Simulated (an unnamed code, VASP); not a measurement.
## LiH in two plane-wave programs

Wanted: the spread between two codes on one cell, functional and k mesh. The cell is a member of a volume series, scaled by 0.96 from a relaxed one, so a pressure remains.

Method: plane waves, with VASP 6.6.1 beside it; single point at r2SCAN with rVV10, in the unnamed code.

## 1. Starting point

The structure is cubic, space group Fm-3m (No. 225). Conventional cell: a = 3.927 Å, b = 3.927 Å, c = 3.927 Å, α = 90.00°, β = 90.00°, γ = 90.00°. Li has 6 H at 1.96 Å nearest. H has 6 Li at 1.96 Å nearest. Farther neighbours are not listed.

As a file:

```xyz
2
Lattice="0.0000 1.9635 1.9635 1.9635 0.0000 1.9635 1.9635 1.9635 0.0000" Properties=species:S:1:pos:R:3 pbc="T T T"
Li    0.0000    0.0000    0.0000
H     1.9635    1.9635    1.9635
```

## 2. VASP: single point, r2SCAN with rVV10, volume scaled by 0.96

With cell and atoms fixed, the geometry can't cause a difference; cores, projectors, grids and the points listed under the comparison can.

Lines of VASP's logs that name or quote its potential files are left out.

The input, INCAR:

```
SYSTEM = LiH
PREC = Accurate
ENCUT = 650
EDIFF = 1E-06
NELM = 100
ISMEAR = 0
SIGMA = 0.05
LREAL = .FALSE.
ALGO = Normal
METAGGA = R2SCAN
LUSE_VDW = .TRUE.
IVDW_NL = 2
BPARAM = 11.95
CPARAM = 0.0093
LASPH = .TRUE.
NBANDS = 8
LORBIT = 11
LWAVE = .FALSE.
LCHARG = .FALSE.
KPAR = 2
ISIF = 2
```

The input, POSCAR:

```
LiH
1.0
    0.0000000000      1.9634815740      1.9634815740
    1.9634815740      0.0000000000      1.9634815740
    1.9634815740      1.9634815740      0.0000000000
Li H
1 1
Direct
    0.0000000000      0.0000000000      0.0000000000
    0.5000000000      0.5000000000      0.5000000000
```

The input, KPOINTS:

```
Automatic mesh
0
Gamma
10 10 10
0 0 0
```

The projector-augmented-wave data sets are Li_sv and H (PBE family, release 64).

Launch:

```sh
> mpirun -np 2 vasp_std
```

The log of the run:

```text
[banner, memory and clock lines left out]
running    2 mpi-ranks, on    1 nodes
 distrk:  each k-point on    1 cores,    2 groups
 distr:  one band on    1 cores,    1 groups

 POSCAR found type information on POSCAR LiH
 POSCAR found :  2 types and       2 ions
|                                                                             |
|               ----> ADVICE to this user running VASP <----                  |
|                                                                             |
|     You have switched on vdW-DFT.                                           |
|     This routine was written and supplied by Jiri Klimes. We recommend      |
|     that you carefully read and cite the following publications:            |
|       J. Klimes, D.R. Bowler, A. Michelides                                 |
|          J. Phys.: Cond Matt. 22 022201 (2010)                              |
|       J. Klimes, D.R. Bowler, A. Michelides                                 |
|          Phys. Rev. B. 83, 195131 (2011)                                    |
|     and references therein.                                                 |
|                                                                             |

|                                                                             |
|               ----> ADVICE to this user running VASP <----                  |
|                                                                             |
|     You enforced a specific xc type in the INCAR file but a different       |
|     [... a line on the potential file left out ...]
|     I HOPE YOU KNOW WHAT YOU ARE DOING!                                     |
|                                                                             |

 LDA part: xc-table for (None), standard interpolation
 POSCAR, INCAR and KPOINTS ok, starting setup
 FFT: planning ... GRIDC
 FFT: planning ... GRID_SOFT
 FFT: planning ... GRID
 WAVECAR not read
 entering main loop
       N       E                     dE             d eps       ncg     rms          rms(c)
Total rVV10 correction in eV:      0.0918254     4.0000000
Total rVV10 correction in eV:      0.0918254     4.0000000
DAV:   1    -0.320184032263E+01   -0.32018E+01   -0.18639E+03   752   0.573E+02
DAV:   2    -0.726422457330E+01   -0.40624E+01   -0.40624E+01  1088   0.528E+01
DAV:   3    -0.731315070054E+01   -0.48926E-01   -0.48926E-01   832   0.592E+00
DAV:   4    -0.731378792583E+01   -0.63723E-03   -0.63723E-03  1176   0.445E-01
DAV:   5    -0.731379127591E+01   -0.33501E-05   -0.33501E-05   976   0.143E-02    0.276E+00
Total rVV10 correction in eV:      0.0966694     4.0000000
Total rVV10 correction in eV:      0.0966694     4.0000000
DAV:   6    -0.677423445978E+01    0.53956E+00   -0.16835E-01  1016   0.321E+00    0.163E+00
Total rVV10 correction in eV:      0.1057295     4.0000000
Total rVV10 correction in eV:      0.1057295     4.0000000
DAV:   7    -0.670773079705E+01    0.66504E-01   -0.20600E-01   760   0.236E+00    0.288E-01
Total rVV10 correction in eV:      0.1045834     4.0000000
Total rVV10 correction in eV:      0.1045834     4.0000000
DAV:   8    -0.670803778215E+01   -0.30699E-03   -0.67466E-03   880   0.659E-01    0.117E-01
Total rVV10 correction in eV:      0.1052942     4.0000000
Total rVV10 correction in eV:      0.1052942     4.0000000
DAV:   9    -0.670847933013E+01   -0.44155E-03   -0.10830E-03  1080   0.273E-01    0.244E-02
Total rVV10 correction in eV:      0.1051347     4.0000000
Total rVV10 correction in eV:      0.1051347     4.0000000
DAV:  10    -0.670845322737E+01    0.26103E-04   -0.62425E-05   952   0.644E-02    0.414E-03
Total rVV10 correction in eV:      0.1051512     4.0000000
Total rVV10 correction in eV:      0.1051512     4.0000000
DAV:  11    -0.670844325353E+01    0.99738E-05   -0.28213E-06   904   0.189E-02    0.128E-03
Total rVV10 correction in eV:      0.1051476     4.0000000
Total rVV10 correction in eV:      0.1051476     4.0000000
DAV:  12    -0.670843947923E+01    0.37743E-05   -0.23252E-07   960   0.458E-03    0.249E-04
Total rVV10 correction in eV:      0.1051464     4.0000000
Total rVV10 correction in eV:      0.1051464     4.0000000
DAV:  13    -0.670843910242E+01    0.37681E-06   -0.73353E-09   472   0.101E-03
Total rVV10 correction in eV:      0.1051464     4.0000000
Total rVV10 correction in eV:      0.1051464     4.0000000
   1 F= -.67084391E+01 E0= -.67084391E+01  d E =-.192687E-30
```

From OUTCAR (step 2):

```text
ion  position               nearest neighbor table
   1  0.000  0.000  0.000-
   2  0.500  0.500  0.500-

  LATTYP: Found a face centered cubic cell.
 ALAT       =     3.9269631480

 Subroutine GETGRP returns: Found 48 space group operations
 (whereof 48 operations were pure point group operations)

The static configuration has the point symmetry O_h .

 Found     47 irreducible k-points:

   k-points           NKPTS =     47   k-points in BZ     NKDIM =     47   number of bands    NBANDS=      8

   dimension x,y,z NGX =    24 NGY =   24 NGZ =   24
   dimension x,y,z NGXF=    48 NGYF=   48 NGZF=   48

   ENCUT  =  650.0 eV  47.77 Ry    6.91 a.u.   5.77  5.77  5.77*2*pi/ulx,y,z

   NELECT =       4.0000    total number of electrons

 k-points in reciprocal lattice and weights: Automatic mesh
   0.00000000  0.00000000  0.00000000       0.001
   0.10000000  0.00000000  0.00000000       0.008
   0.20000000  0.00000000  0.00000000       0.008
   0.30000000  0.00000000  0.00000000       0.008
   0.40000000  0.00000000  0.00000000       0.008
   0.50000000  0.00000000  0.00000000       0.004
   0.10000000  0.10000000  0.00000000       0.006
   0.20000000  0.10000000  0.00000000       0.024
   0.30000000  0.10000000  0.00000000       0.024
[...]
-0.30000000  0.40000000  0.20000000       0.024
  -0.30000000  0.50000000  0.20000000       0.012

 average (electrostatic) potential at core
       1 -67.2800       2 -35.5401

 E-fermi :   0.4993

 k-point     1 :       0.0000    0.0000    0.0000
  band No.  band energies     occupation
      1     -45.5175      2.00000
      2      -5.5966      2.00000
      3      18.5657      0.00000
      4      20.1546      0.00000
      5      20.1546      0.00000
      6      20.1553      0.00000
      7      24.6701      0.00000
    ...

 k-point     2 :       0.1000    0.0000    0.0000
  band No.  band energies     occupation
      1     -45.5122      2.00000
      2      -5.4137      2.00000
      3      16.5930      0.00000
      4      19.1792      0.00000
      5      19.6732      0.00000
      6      19.6738      0.00000
      7      24.4462      0.00000
    ...

 k-point     3 :       0.2000    0.0000    0.0000
  band No.  band energies     occupation
      1     -45.4980      2.00000
      2      -4.8776      2.00000
      3      12.8517      0.00000
      4      17.8092      0.00000
      5      18.9517      0.00000
      6      18.9522      0.00000
      7      25.5201      0.00000
    ...

  Total        0.1911236      0.1911236      0.1911236     -0.0000000     -0.0000000      0.0000000
  in kB       20.2262007     20.2262007     20.2262007     -0.0000000     -0.0000000      0.0000000
  external PRESSURE =      20.2262007 kB  Pullay stress =       0.0000000 kB

  energy-cutoff  :      650.00
  volume of cell :       15.14
      direct lattice vectors                 reciprocal lattice vectors
     0.000000000  1.963481574  1.963481574    -0.254649703  0.254649703  0.254649703
     1.963481574  0.000000000  1.963481574     0.254649703 -0.254649703  0.254649703
     1.963481574  1.963481574  0.000000000     0.254649703  0.254649703 -0.254649703

 POSITION                                       TOTAL-FORCE (eV/Angst)
 -----------------------------------------------------------------------------------
      0.00000      0.00000      0.00000         0.000000     -0.000000     -0.000000
      1.96348      1.96348      1.96348        -0.000000      0.000000      0.000000
 -----------------------------------------------------------------------------------
    total drift:                                0.000000     -0.000000     -0.000000

  FREE ENERGIE OF THE ION-ELECTRON SYSTEM (eV)
  ---------------------------------------------------
  free  energy   TOTEN  =        -6.7084391024 eV

  energy  without entropy=       -6.7084391024  energy(sigma->0) =       -6.70843910

 total charge
# of ion       s       p       d       tot
------------------------------------------
    1        2.020   0.022   0.000   2.042
    2        0.563   0.002   0.000   0.565
--------------------------------------------------
tot          2.583   0.023   0.000   2.607

[... 3 further parts left out ...]
```

The scan keeps the cell's shape and the fractional positions fixed.

## 3. The unnamed code: single point, r2SCAN with rVV10, volume scaled by 0.96

The unnamed code runs on its default PAW (the set named soft_2) files.

The same cell, functional, mesh and smearing now go to the unnamed code, which takes its cutoff from its data sets.

The input, input.yaml:

```yaml
crystal:
  lattice:
    - [0.0, 1.963481574, 1.963481574]
    - [1.963481574, 0.0, 1.963481574]
    - [1.963481574, 1.963481574, 0.0]
  atoms:
    - { symbol: Li, position: [0.0, 0.0, 0.0] }
    - { symbol: H, position: [0.5, 0.5, 0.5] }
hamiltonian:
  xc: r2scan
  pseudopotentials: { kind: paw }
  dispersion: rvv10
kpoints:
  mp_grid: { grid: [10, 10, 10] }
scf:
  occupations: { method: gaussian, width: 0.05 }
  n_extra_bands: 4
output:
  forces: true
  stress: true
  eigenvalues: true
```

Launch:

```sh
> dft run input.yaml --threads 2 --pin off --max-ram 4608MiB --backend cpu --events-out ev --progress --plain --runs-dir out
```

The log of the run:

```text
scf.n_extra_bands = 4 over 2 filled bands (N_el = 4.0): the run solves 6 bands
Engine: dft, aarch64-unknown-linux-gnu
Pseudopotentials: kind: paw
Pseudopotential: Li, paw, valence charge 3, recommended cutoff 500 eV (meta_gga), Li.paw
Pseudopotential: H, paw, valence charge 1, recommended cutoff 500 eV (meta_gga), H.paw
Functional definition: r2SCAN+rVV10
  parameter k0 = 0.174
  parameter k1 = 0.065
  parameter a1 = 4.9479
  exchange = r2scan_x(k0 = k0, k1 = k1, a1 = a1)
  correlation = r2scan_c + rvv10(11.95, 0.0093)
Crystal: 2 atoms, lattice volume = 15.139 Å³
Basis set: ecut = 500 eV, 387 PW (Γ), exchange–correlation on 96×96×96 points (64 copies of the dense FFT grid, shifted against one another)
Bands: 6, of which v1, the nominal top of the filled ones, is band 2 counted from 1 (1 counted from 0)
Symmetry: 48 space group operations
Space group: Fm-3m (ITA 225), of the structure as read, at distance tolerance 2.5e-5 Å
k-points: 47 of 1000
Non-local potential: Li, projectors of the file, l = 0: 3, l = 1: 2, l = 2: 1
Non-local potential: H, projectors of the file, l = 0: 2, l = 1: 1
PAW form: soft (Blöchl's): semilocal exchange-correlation on the pseudo side does not see the compensation charge
rVV10 density: all electrons in the spheres
PAW one-centre angular grid: Li, 302 points (default); XC on 327 of its mesh's 2665 points in the sphere
PAW one-centre angular grid: H, 302 points (default); XC on 160 Gauss nodes
Initial density: superposition of atomic densities (neutral atoms: chi_scale 0, normalization atom), corrected by the library's trained network
Initial wavefunctions: pseudopotential atomic-orbital guess
Functional: x = r2scan, c = r2scan + rvv10(b = 11.95, C = 0.0093); τ floored in thin density (d = 2e-4 eV/Å³)
SCF iter   1: F=—  HF=-221.858377 eV  |F-HF|=—  |Δ(HF+E_count)|=         —  Δρ=3.19e-3  dr2=9.63e-4  dr2_τ=2.58e-3  ethr=1.77e-3  ⟨swp⟩=5.1  Hψ=2322  notcnv=0
preconditioner: auto → none  [insulator: Δε(μ)=3.242 eV  Ē_g=15.733 eV  σ=0.050 eV  W_gap=1.00  n_scr=0 (ndim 8)  ℏωp=13.5 eV  f_vac=0.000  D(μ)=0.00/eV (n_scr^D=0)  ε∞_Penn≈1.7]
SCF iter   2: F=—  HF=-221.898368 eV  |F-HF|=—  |Δ(HF+E_count)|=   4.00e-2  Δρ=2.90e-3  dr2=1.21e-3  dr2_τ=1.08e-5  ethr=2.41e-5  ⟨swp⟩=2.0  Hψ=940  notcnv=0
SCF iter   3: F=—  HF=-221.898885 eV  |F-HF|=—  |Δ(HF+E_count)|=   5.16e-4  Δρ=5.94e-4  dr2=4.05e-5  dr2_τ=1.39e-6  ethr=2.41e-5  ⟨swp⟩=2.2  Hψ=517  notcnv=0
SCF iter   4: F=—  HF=-221.898932 eV  |F-HF|=—  |Δ(HF+E_count)|=   4.70e-5  Δρ=1.22e-4  dr2=1.64e-6  dr2_τ=6.44e-8  ethr=1.01e-6  ⟨swp⟩=2.0  Hψ=329  notcnv=0
iter 5 did not close the SCF: its close was put off for the readings that it lacked (scf_convergence_deferred on its scf_iter line)
SCF iter   5: F=-221.898933 eV  HF=-221.898933 eV  |F-HF|=1.03e-8  |Δ(HF+E_count)|=   1.50e-6  Δρ=1.33e-5  dr2=8.15e-9  dr2_τ=1.45e-9  ethr=4.10e-8  ⟨swp⟩=2.0  Hψ=329  notcnv=0
SCF iter   6: F=-221.898933 eV  HF=-221.898933 eV  |F-HF|=9.30e-10  |Δ(HF+E_count)|=   1.06e-8  Δρ=6.53e-6  dr2=5.70e-9  dr2_τ=9.03e-11  ethr=2.04e-10  ⟨swp⟩=1.8  Hψ=809  notcnv=0
SCF 1 converged in 6 iterations: F = -221.898933 eV  dr2 = 5.70e-9
  greatest PAW one-centre occupation: 0.999 electrons in one spin orbital (limit 2), on the Li atom at site 0 (counted from 0), in its partial waves of l = 0
SCF converged after 6 iterations
Free energy (F): -221.898933 eV
Harris-Foulkes:  -221.898933 eV  (|F-HF|=9.30e-10)
Internal energy: -221.898933 eV  (E = F + TS)
E sigma→0 (E₀):  -221.898933 eV
Fermi energy:    2.559108 eV
--- Per-component energies (eV) ---
  E_band       = -92.688254
  E_kinetic    = 36.757940
  E_local      = -122.563079  (includes V_loc(G=0)·N_el)
  E_nonlocal   = -31.707222
  E_hartree    = 34.237056
  E_xc         = -20.185970
  E_vxc        = -28.365779  (∫ρ·V_xc dr)
  E_paw        = -22.389229  (= ΣΔE_a)
  E_vpaw       = -16.675879  (= ΣTr[D̂ρ^β])
  E_aug_tail   = -0.000357  (compensation charges beyond the density's cutoff)
  E_vtau       = 1.392053  (kinetic-family band-sum trace: ∫τ·v_τ [+ j·A + Jᵃ·Aᵃ] dr)
  E_ewald      = -96.048073
  E_smearing   = -0.000000  (= −TS)
  E_closure    = 0.000000  (closes the sum)
  Σ components = -221.898933   (vs F -221.898933, Δ=0.00e0)
--- Forces (eV/Å), atoms counted from 1 ---
  atom   1  Li    -0.00000000     0.00000000    -0.00000000
  atom   2  H      0.00000000     0.00000000    -0.00000000
  max |Σ_I F_I| component: 6.22e-31 eV/Å
--- Stress (GPa, compression-positive) ---
        2.154191       0.000000       0.000000
        0.000000       2.154191      -0.000000
       -0.000000      -0.000000       2.154191
  P = ⅓ Tr σ = 2.1542 GPa (21.542 kbar)
--- Band table (eV; the first three rows and the last of 47) ---
  k-point 0: bands = ["-44.7060", "-5.0032", "19.1418", "20.6073", "20.6073", "20.6073"]
  k-point 1: bands = ["-44.7005", "-4.8132", "17.1734", "19.7631", "20.1704", "20.1704"]
  k-point 2: bands = ["-44.6862", "-4.2582", "13.4594", "18.4326", "19.4908", "19.4908"]
  k-point 46: bands = ["-44.6314", "0.5551", "5.9231", "7.8875", "13.8614", "20.6391"]
```

Run time: 1.9 s. Hardware: 2 threads of Arm Neoverse N1, shared host; peak memory 0.27 GiB; 3.3 s of CPU time.

The column dr2 measures how far the density is from self-consistency, as an energy; F and HF (Harris–Foulkes) agree once it is small.

The run ends at a pressure of 2.15 GPa.

## 4. Differences

Known differences besides the potentials themselves: VASP keeps PBE cores, the unnamed code makes them for the functional; the cutoff is 500 eV in the unnamed code and 650 eV in VASP. Total energies have different zeros and are not compared.

Both answers:

```csv
quantity,unnamed code,VASP,difference
pressure (GPa),2.15,2.02,+0.13
gap on the k mesh (eV),3.553,3.502,+0.051
```

A gap on the mesh is an upper bound, since the band edges may lie between its points. The unnamed code's pressure holds a Pulay correction of 0.04 GPa; VASP's holds none.

## 5. VASP: single point, r2SCAN with rVV10, volume scaled by 1.02

A single point gives forces, pressure and levels at one fixed geometry, so differences don't come from the geometry; what else differs is listed under the comparison. The cell compared in this pair holds 16.09 Å³, against 15.14 Å³ for the pair before.

INCAR is that of step 2.

The input, POSCAR:

```
LiH
1.0
    0.0000000000      2.0035636460      2.0035636460
    2.0035636460      0.0000000000      2.0035636460
    2.0035636460      2.0035636460      0.0000000000
Li H
1 1
Direct
    0.0000000000      0.0000000000      0.0000000000
    0.5000000000      0.5000000000      0.5000000000
```

KPOINTS is that of step 2.

Launch:

```sh
> mpirun -np 2 vasp_std
```

The log of the run:

```text
[banner, memory and clock lines left out]
running    2 mpi-ranks, on    1 nodes
[...]
[... a notice as in an earlier step ...]

 [... a notice as in an earlier step ...]

 LDA part: xc-table for (None), standard interpolation
 POSCAR, INCAR and KPOINTS ok, starting setup
[...]
entering main loop
       N       E                     dE             d eps       ncg     rms          rms(c)
Total rVV10 correction in eV:      0.0929519     4.0000000
Total rVV10 correction in eV:      0.0929519     4.0000000
DAV:   1    -0.258780939989E+01   -0.25878E+01   -0.16636E+03   752   0.546E+02
DAV:   2    -0.724760637012E+01   -0.46598E+01   -0.46598E+01  1104   0.548E+01
DAV:   3    -0.730523835594E+01   -0.57632E-01   -0.57632E-01   904   0.642E+00
DAV:   4    -0.730585058773E+01   -0.61223E-03   -0.61223E-03  1176   0.492E-01
DAV:   5    -0.730585098038E+01   -0.39265E-06   -0.39265E-06   984   0.120E-02    0.272E+00
Total rVV10 correction in eV:      0.0979122     3.9999995
Total rVV10 correction in eV:      0.0979122     3.9999995
[...]
Total rVV10 correction in eV:      0.1070225     3.9999995
DAV:   7    -0.671281364863E+01    0.64137E-01   -0.20595E-01   768   0.231E+00    0.283E-01
Total rVV10 correction in eV:      0.1058932     3.9999995
Total rVV10 correction in eV:      0.1058932     3.9999995
DAV:   8    -0.671319628473E+01   -0.38264E-03   -0.66209E-03   864   0.646E-01    0.117E-01
Total rVV10 correction in eV:      0.1066732     3.9999995
Total rVV10 correction in eV:      0.1066732     3.9999995
DAV:   9    -0.671360267589E+01   -0.40639E-03   -0.11125E-03   992   0.283E-01    0.239E-02
Total rVV10 correction in eV:      0.1065104     3.9999995
Total rVV10 correction in eV:      0.1065104     3.9999995
DAV:  10    -0.671359267433E+01    0.10002E-04   -0.55873E-05   880   0.616E-02    0.353E-03
Total rVV10 correction in eV:      0.1065240     3.9999995
Total rVV10 correction in eV:      0.1065240     3.9999995
DAV:  11    -0.671359087300E+01    0.18013E-05   -0.17943E-06  1152   0.142E-02    0.698E-04
Total rVV10 correction in eV:      0.1065228     3.9999995
Total rVV10 correction in eV:      0.1065228     3.9999995
DAV:  12    -0.671359005993E+01    0.81307E-06   -0.75314E-08   624   0.229E-03
Total rVV10 correction in eV:      0.1065229     3.9999995
Total rVV10 correction in eV:      0.1065229     3.9999995
   1 F= -.67135901E+01 E0= -.67135901E+01  d E =-.123014E-12
```

Parts of OUTCAR (step 5):

```text
  Total       -0.0663759     -0.0663759     -0.0663759      0.0000000      0.0000000      0.0000000
  in kB       -6.6112173     -6.6112173     -6.6112173      0.0000000      0.0000000      0.0000000
  external PRESSURE =      -6.6112173 kB  Pullay stress =       0.0000000 kB

 POSITION                                       TOTAL-FORCE (eV/Angst)
 -----------------------------------------------------------------------------------
      0.00000      0.00000      0.00000         0.000000      0.000000      0.000000
      2.00356      2.00356      2.00356         0.000000      0.000000      0.000000
 -----------------------------------------------------------------------------------
    total drift:                                0.000000     -0.000000     -0.000000

  FREE ENERGIE OF THE ION-ELECTRON SYSTEM (eV)
  ---------------------------------------------------
  free  energy   TOTEN  =        -6.7135900599 eV

  energy  without entropy=       -6.7135900599  energy(sigma->0) =       -6.71359006

[... 1 part as in an earlier step ...]

[... 2 further parts left out ...]
[key lines of the parts left out:]
E-fermi :   0.0497
```

The run ends at a pressure of -0.66 GPa.

[end of part 1 of 2]

[Lines on the potential files, build, host, timing and source positions are cut from VASP's logs without a mark.]

[Logs are printed without paths, hosts, clocks, repeated set-up lines and the standing remarks that a program may print on its own settings, such as how far it seeks lower states.]

[Hosts, paths, dates, database ids (printed as entryN), source tags and the programs' standing remarks are cut or masked in the printed files.]
